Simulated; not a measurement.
## ThSb (rocksalt structure)

**What was measured.** A cell as deposited of cubic ThSb (space group Fm-3m), temperature not stated, from the Crystallography Open Database (1963), has a = 6.318 Å and 31.52 Å³/atom.

Computed with an electronic-structure code (plane waves, PAW, 420 eV cutoff): HSE06, scalar-relativistic, no spin polarisation, 6×6×6 k-mesh, Gaussian smearing of 0.05 eV. The datasets are the program's generated set soft_2.

```yaml
crystal:
  lattice:
    - [0.00000, 3.17018, 3.17018]
    - [3.17018, 0.00000, 3.17018]
    - [3.17018, 3.17018, 0.00000]
  atoms:
    - { symbol: Th, position: [0.50000, 0.50000, 0.50000] }
    - { symbol: Sb, position: [0.00000, 0.00000, 0.00000] }
```

The start was a prototype's sites filled with these elements; the Crystallography Open Database holds the compound in this structure.

The cell above was scaled in volume, its shape and atoms being fixed by the lattice's symmetry. Energies are counted from the cell above.

The volume is at zero pressure for this level.

```csv
V (Å³/atom),ΔE (meV/atom),P (GPa)
30.59,14.9,3.9
31.22,3.6,1.8
31.86,0.0,0.0
32.50,3.4,-1.7
33.13,13.0,-3.1
```

**Question.** What do the points give for the equilibrium volume, the bulk modulus and its pressure derivative (third-order Birch–Murnaghan)?

**Answer.** V0 = 31.86 Å³/atom, B0 = 87 GPa, B0′ = 4.4.

B0·V0 = 87.2 GPa × 31.86 Å³ = 17.33 eV/atom sets the scale: near the minimum ΔE ≈ ½ B0 V0 x², with x = V/V0 − 1, and a pressure of 0.9 GPa squeezes the volume by about 1 %. At the ends of the curve: x = −4.0 % predicts 13.8 meV/atom and the run gives 14.9; x = +4.0 % predicts 13.9 meV/atom and the run gives 13.0. The lopsidedness is anharmonic: atoms resist being pushed together more than being pulled apart.

**Comparison.** The computed cell (6.340 Å, 31.86 Å³/atom) differs from the database's by +1.1 % in volume, about +0.4 % in length. The static lattice lacks zero-point motion and thermal expansion, roughly 0.4 to 1.1 % in volume at 300 K (room temperature assumed) by Grüneisen's rule, γ·3k_BT/(B0·V0) with γ of 1 to 2.5, so this level's own overestimate is larger than the figure, nearer 1.5 to 2.2 %.

Spin–orbit coupling, which matters for such heavy elements, is left out. The cell is a metal with an odd number of electrons, and spin polarisation wasn't tried. Pressures of hybrids are less tightly converged. For a metal under a hybrid functional this mesh is coarse.

Run times: 5 of the runs behind this (HSE06 single point; inputs of 2 atoms) took 43 s to 4.5 min of wall time each (median 45 s), on 4 threads of Intel Xeon Platinum 8259CL (Skylake/Cascade Lake). Launch command: `dft run input.yaml --threads 4 --pin off --max-ram 8192MiB --backend cpu --events-out ev --progress --plain --runs-dir out`. The hosts were shared with other jobs. The program was a development build.
